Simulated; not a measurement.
Input and command of a plane-wave DFT calculation:

```yaml
crystal:
  lattice:
    - [2.1272516584, 1.2281693176, 6.9516619573]
    - [-2.1272516584, 1.2281693176, 6.9516619573]
    - [0.0, -2.4563386352, 6.9516619573]
  atoms:
    - { symbol: Ga, position: [0.9975033827, 0.9975033827, 0.9975033827] }
    - { symbol: Ga, position: [0.5025786389, 0.5025786389, 0.5025786389] }
    - { symbol: Sb, position: [0.6251109483, 0.6251109483, 0.6251109483] }
    - { symbol: Bi, position: [0.12480702, 0.12480702, 0.12480702] }
basis:
  ecutwfc: 420
kpoints:
  mp_grid: { grid: [6, 6, 6] }
hamiltonian:
  xc: pbesol
scf:
  occupations: { method: gaussian, width: 0.1 }
output:
  forces: true
  stress: true
  eigenvalues: true
```

```bash
dft run input.yaml --threads 1 --pin off --max-ram 2560MiB --backend cpu --events-out ev --progress --plain --runs-dir out
```

Processor: Arm Neoverse V2, 1 thread, on a host shared with other jobs.

Question: Estimate time, memory and problem size.

Answer: About 11 s on 1 thread of Arm Neoverse V2, with other jobs on the host, peak memory 0.39 GiB. It solves 34 bands at 32 k points (the mesh reduced by the symmetry that the task leaves, which can be less than the crystal's) with about 2135 plane waves, in 10 SCF iterations.
